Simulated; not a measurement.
Sc on a Ga site in GaP

Computed with a plane-wave PAW code (scalar-relativistic, PAW set soft_2): PBE, no spin polarisation, 420 eV cutoff, k-mesh 2×2×2.

The relaxed host crystal (Kohn–Sham gap 1.58 eV):

```yaml
crystal:
  lattice:
    - [0.00000, 2.75256, 2.75256]
    - [2.75256, 0.00000, 2.75256]
    - [2.75256, 2.75256, 0.00000]
  atoms:
    - { symbol: Ga, position: [0.00000, 0.00000, 0.00000] }
    - { symbol: P, position: [0.25000, 0.25000, 0.25000] }
```

Supercell of 54 atoms, rows of the matrix [[0,0,-3],[0,-3,0],[-3,0,0]] times the cell vectors; Sc on a Ga site at (0.000, 0.000, 0.000) in fractions of the cell above. Atoms are relaxed at the host's cell.

Distances from the Sc atom (Å), by shell of the perfect crystal:

| shell | perfect crystal | relaxed, charge 0 |
| --- | --- | --- |
| 4 P | 2.38 | 2.51 |
| 12 Ga | 3.89 | 3.92 |
| 12 P | 4.56 | 4.56 |

```csv
charge,gap of the cell on the mesh (eV),carriers
0,1.54,none in the bands
```

On this mesh the host's own supercell has a gap of 1.58 eV.

Formation energy of the neutral defect: -0.50 eV, taking atoms from and to the elements' standard states (no corrections for gases), so it belongs to those chemical potentials alone.

A negative value doesn't mean that the atoms enter by themselves: with the elements as reservoirs, compounds of them would form first.

Caveats: semilocal functionals make gaps too small, which shifts levels too; small supercell, so energies and levels can be off by tenths of an eV; the atoms kept the symmetry of the start, so a distorted state could lie lower.

Scandium replaces gallium as an isovalent impurity: both supply three valence electrons to the bonds with phosphorus, which fits the absence of carriers in the neutral cell. The main response is structural. The Sc–P distance grows from 2.38 to 2.51 Å, as expected for the larger trivalent ion, while the Ga shell moves out only slightly and the next P shell stays at 4.56 Å. The misfit is thus taken up mostly by the nearest bonds and the angles around them.

The negative formation energy suggests that strong, polar Sc–P bonding outweighs both the loss of Ga–P bonds and the elastic cost. This is plausible for an electropositive metal whose empty d states can mix with phosphorus p states.

The gap shrinks only from 1.58 to 1.54 eV, too little to tell a Sc d contribution at the conduction-band edge from the effect of local strain. With only the neutral state computed, it remains open whether scandium can bind an electron or hole as an isovalent trap.

Time and hardware: 4 of the runs behind this (inputs of 2 to 54 atoms) took 0.99 to 68 s of wall time each, on 8 threads of Arm Neoverse V1. Of these: PBE cell relaxation (2 atoms), 1.6 s; PBE single point (54 atoms), 14 s; PBE relaxation (54 atoms), 68 s. Launch command: `dft run input.yaml --threads 8 --pin off --max-ram 16384MiB --backend cpu --events-out ev --progress --plain --runs-dir out`. Each time covers all that its run computed. The machines were shared, and the program was a development build.
